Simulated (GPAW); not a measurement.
The system is SnO2 (Cassiterite).

```
CELL_PARAMETERS angstrom
4.73800 0.00000 0.00000
0.00000 4.73800 0.00000
0.00000 0.00000 3.18650
ATOMIC_POSITIONS crystal
Sn 0.50000 0.50000 0.50000
Sn 0.00000 0.00000 0.00000
O 0.80710 0.19290 0.50000
O 0.69290 0.69290 0.00000
O 0.19290 0.80710 0.50000
O 0.30710 0.30710 0.00000
```

- Program: GPAW 26.7.0
- Task: relaxation of cell and atoms
- Functional: MS2
- Potentials or basis: GPAW PAW data sets (gpaw-data 1.2.1)
- Cutoff: 800 eV
- Basis: pw
- k mesh: 4 × 4 × 5
- Occupations: fermi-dirac, width 0.05 eV
- Spin: no spin polarisation

At the start: pressure 3.2 GPa; volume 11.92 Å³/atom.

Problem. Where does the relaxation end?

Solution. Over 6 steps the energy falls by 2.1 meV/atom and the volume is 12.08 Å³/atom (+1.4 %); space group P4_2/mnm (No. 136, to 0.05 Å).

The path:
```tsv
step	energy change (eV)	largest force (eV/Å)	pressure (GPa)	volume (Å³)
1	0.0000	0.2010	3.16	71.53
2	-0.0042	0.1249	2.67	71.65
3	-0.0103	0.0677	1.17	72.06
4	-0.0110	0.0731	0.85	72.17
5	-0.0126	0.0380	0.02	72.47
6	-0.0127	0.0101	-0.04	72.51
```

Final structure:
```cif
data_structure
_symmetry_space_group_name_H-M 'P 1'
_symmetry_Int_Tables_number 1
_cell_length_a 4.7581
_cell_length_b 4.7581
_cell_length_c 3.2025
_cell_angle_alpha 90.000
_cell_angle_beta 90.000
_cell_angle_gamma 89.999
_cell_volume 72.51
loop_
_atom_site_label
_atom_site_type_symbol
_atom_site_fract_x
_atom_site_fract_y
_atom_site_fract_z
_atom_site_occupancy
Sn1 Sn 0.50000 0.50000 0.50000 1
Sn2 Sn 0.00000 0.00000 0.00000 1
O1 O 0.80611 0.19389 0.50000 1
O2 O 0.69390 0.69390 0.00000 1
O3 O 0.19389 0.80611 0.50000 1
O4 O 0.30610 0.30610 0.00000 1
```

Caveat: the k mesh is coarse; the real-space grid changes only in steps as the cell moves; the PAW data sets were made with another functional, which shifts forces and pressure a little.

The MS2 cell relaxation behind this (6 atoms in its input) took 11 min (wall time) on one thread of Intel Xeon Platinum 8559C (Emerald Rapids). The host was shared with other jobs, which can slow a run.
